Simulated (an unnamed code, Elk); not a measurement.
**Deep levels in TiAu**

```
CELL_PARAMETERS angstrom
3.25400 0.00000 0.00000
0.00000 3.25400 0.00000
0.00000 0.00000 3.25400
ATOMIC_POSITIONS crystal
Ti 0.50000 0.50000 0.50000
Au 0.00000 0.00000 0.00000
```

Atom numbers follow the list: Ti1, Au2.

The cell is COD entry 1510312, as deposited and not checked against the literature; nothing was relaxed.

Spin polarisation is left out, and whether a magnetic state lies lower isn't shown here.

Method: Elk 11.2.3 with local patches, DFT, PBE, all-electron APW+lo, Dirac cores, scalar-relativistic bands.

Numerical set-up: a Γ-centred 9×9×9 k mesh, Fermi–Dirac smearing of 0.0816 eV, R·Kmax = 8 on the mean sphere radius, lmax = 10, no spin polarisation; the unnamed code's LAPW agrees with Elk's plain run of this crystal in finding no gap (where the two part, Elk's levels and gaps are left out).

Levels are Kohn–Sham eigenvalues in eV below the Fermi level. Cores are solved by the Dirac equation on point nuclei, without Breit or QED terms; the bands are scalar-relativistic. These are initial-state values: measured binding energies are usually larger (except deep s levels of the heaviest atoms), while splittings and shifts carry over better.

Ti1 (sphere radius 2.26 bohr, 19.95 e inside): 1s 4863.0, 2s 531.88, 2p1/2 443.04, 2p3/2 437.27
Au2 (sphere radius 2.64 bohr, 78.01 e inside): 1s 80656.3, 2s 14218.5, 2p1/2 13632.5, 2p3/2 11796.5, 3s 3354.6, 3p1/2 3091.6, 3p3/2 2686.4, 3d3/2 2250.8, 3d5/2 2163.8, 4s 726.89, 4p1/2 614.79, 4p3/2 517.62, 4d3/2 334.47, 4d5/2 316.37, 5s 106.29

(1) What are the spin–orbit splittings of the core shells of Au2?

Shifts from these values (positive: deeper below the Fermi level) under changes of the run:

```csv
change,Ti1 1s (eV),Ti1 2p3/2 (eV),Au2 1s (eV),Au2 5s (eV)
functional PBEsol,-5.99,-0.34,-28.34,+0.03
volume scaled by 0.97,-0.09,-0.09,+0.09,+0.10
volume scaled by 1.03,+0.09,+0.08,-0.08,-0.10
```

Results:

(1) 2p 1836.0 eV, 3p 405.2 eV, 3d 87.0 eV, 4p 97.2 eV, 4d 18.1 eV.

Wall times with 2 atoms in the input: unnamed code, 30 s, on one thread of various AMD EPYC and Arm Neoverse processors (where recorded). The times give a sense of scale. Some hosts were shared, and the unnamed code was a development build.
